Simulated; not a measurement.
**LaI2: frozen-core PAW against all-electron methods**

```
La I
1.0
    -1.97825    1.97825    7.23895
     1.97825   -1.97825    7.23895
     1.97825    1.97825   -7.23895
La I
1 2
Direct
  0.00000 0.00000 0.00000
  0.63131 0.63131 0.00000
  0.36869 0.36869 0.00000
```

Atom numbers follow the list: La1, I2, I3.

The cell is the one relaxed in the Materials Project (mp-23194), not relaxed further here; entries there can be hypothetical.

No spin–orbit coupling, which matters for the heavy atoms here.

Methods: DFT, PBE, PAW with the program's default frozen-core files, scalar-relativistic; DFT, PBE, all-electron PAW with datasets made for the crystal, scalar-relativistic; DFT, PBE, all-electron LAPW, scalar-relativistic.

For PAW: a Γ-centred 12×12×12 k mesh, Fermi–Dirac smearing of 0.08 eV, cutoff 420 eV, no spin polarisation. The crystal-made all-electron datasets (AE datasets) take a cutoff of 260 eV at this cell. LAPW targets a basis error of 1 meV/atom. The runs share mesh, smearing and spin set-up. Plane-wave (PAW) pressures include the program's estimate of the Pulay term.

Stress and pressure are positive in compression.

No spin–orbit coupling: at heavy atoms the gradients can be off by tens of per cent for that reason.

In a metal, gradients converge slowly with the k mesh: the values move by tens of per cent from one mesh to another, at times in sign, so only the comparison on one mesh counts.

Levels count from the Fermi level.

| quantity | PAW | AE datasets | LAPW |
| --- | --- | --- | --- |
| pressure (GPa) | 0.09 | 0.10 | 0.10 |
| stress xx (GPa) | 0.01 | 0.02 | 0.02 |
| stress zz (GPa) | 0.25 | 0.26 | 0.26 |
| force on I2, z (eV/Å) | -0.085 | -0.083 | -0.083 |
| highest filled level at Γ (eV) | -1.214 | -1.216 | -1.216 |
| lowest empty level at Γ (eV) | ? | 0.675 | 0.676 |
| highest filled level at X (eV) | -2.816 | -2.816 | -2.816 |
| lowest empty level at X (eV) | 0.620 | 0.619 | 0.619 |
| field gradient Vzz at La1 (10²¹ V/m²) | ? | ? | – |
| field gradient Vzz at I2 (10²¹ V/m²) | -3.90 | -3.90 | – |

Question: Give the missing entry: row "lowest empty level at Γ (eV)", column "PAW".

Answer: 0.660.

Question: Fill in "PAW" for the row "field gradient Vzz at La1 (10²¹ V/m²)".

Answer: 6.98.

Question: Give the missing entry: row "field gradient Vzz at La1 (10²¹ V/m²)", column "AE datasets".

Answer: 7.17.

Run times: 3 timed runs behind this (inputs of 3 atoms) needed 61 s to 1.7 min of wall time each, on one thread of Arm Neoverse V2. Launch command: `dft run input.yaml --threads 1 --pin off --max-ram 4096MiB --backend cpu --events-out ev --progress --plain --runs-dir out`. The hosts were shared with other jobs. The program was a development build.
